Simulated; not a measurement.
# WN: equation of state

The task here is to estimate one member of a computed series from the others.

Computed with an electronic-structure code (DFT PBE, scalar-relativistic, unless a step's input says otherwise).

## Starting point

The structure is cubic, space group Fm-3m (No. 225). The conventional cell has a = 4.130 Å, b = 4.130 Å, c = 4.130 Å, α = 90.00°, β = 90.00°, γ = 90.00°. Around W (site symmetry m-3m) lie 6 N at 2.06 Å. N (site symmetry m-3m) is surrounded by 6 W at 2.06 Å.

Structure file:

```
CELL_PARAMETERS angstrom
0.00000 2.06500 2.06500
2.06500 0.00000 2.06500
2.06500 2.06500 0.00000
ATOMIC_POSITIONS crystal
W 0.00000 0.00000 0.00000
N 0.50000 0.50000 0.50000
```

The geometry is a database entry used as it stands. It may stem from high pressure or temperature, or be incomplete, so it serves as a test cell.

Atoms are numbered in the order of the input: W1, N2.

The first run:

input.yaml

```yaml
crystal:
  lattice:
    - [0.0, 2.0370911734, 2.0370911734]
    - [2.0370911734, 0.0, 2.0370911734]
    - [2.0370911734, 2.0370911734, 0.0]
  atoms:
    - { symbol: W, position: [0.0, 0.0, 0.0] }
    - { symbol: "N", position: [0.5, 0.5, 0.5] }
kpoints:
  mp_grid: { grid: [17, 17, 17] }
scf:
  occupations: { method: fermi_dirac, width: 0.08 }
hamiltonian:
  xc: pbe
  pseudopotentials: { kind: all_electron, lapw: { basis_error: 0.001 } }
output:
  forces: true
  stress: true
  eigenvalues: true
```

Steps of the session up to this table: Volume × 0.96, LAPW; Volume × 0.96, PAW; Volume × 0.96, crystal datasets; Volume × 0.98, LAPW; Volume × 0.98, PAW; Volume × 1.02, LAPW; Volume × 1.02, PAW; Volume × 1.04, LAPW; Volume × 1.04, PAW; Volume × 1.04, crystal datasets.

One of the session's tables, all rows but one given; the rest of the session is left out.

It belongs to the step «The equation of state». 

| method | volume (Å³/atom) | pressure (GPa) |
| --- | --- | --- |
| LAPW | 8.453 | 109.42 |
| LAPW | 8.630 | 93.71 |
| LAPW | 8.806 | 79.47 |
| LAPW | 8.982 | 66.53 |
| LAPW | 9.158 | 54.78 |
| PAW | 8.453 | 109.46 |
| PAW | 8.630 | 93.71 |
| PAW | 8.806 | 79.43 |
| PAW | 8.982 | 66.46 |
| PAW | 9.158 | 54.68 |
| crystal datasets | 8.453 | ? |
| crystal datasets | 8.806 | 79.46 |
| crystal datasets | 9.158 | 54.77 |

**Question.** Estimate the row for crystal datasets, 8.453.

As computed: pressure (GPa): 109.41. In the column «pressure (GPa)» it lies between PAW, 8.630 (93.71) and LAPW, 8.453 (109.42).

Caveats from the session: Warnings in the runs' records: gradients without spin orbit, crystal datasets made.

Time and hardware: 13 timed runs behind this (inputs of 2 atoms) took 2.6 to 34 s of wall time each (median 24 s), on one thread (processor not recorded). The program was a development build.
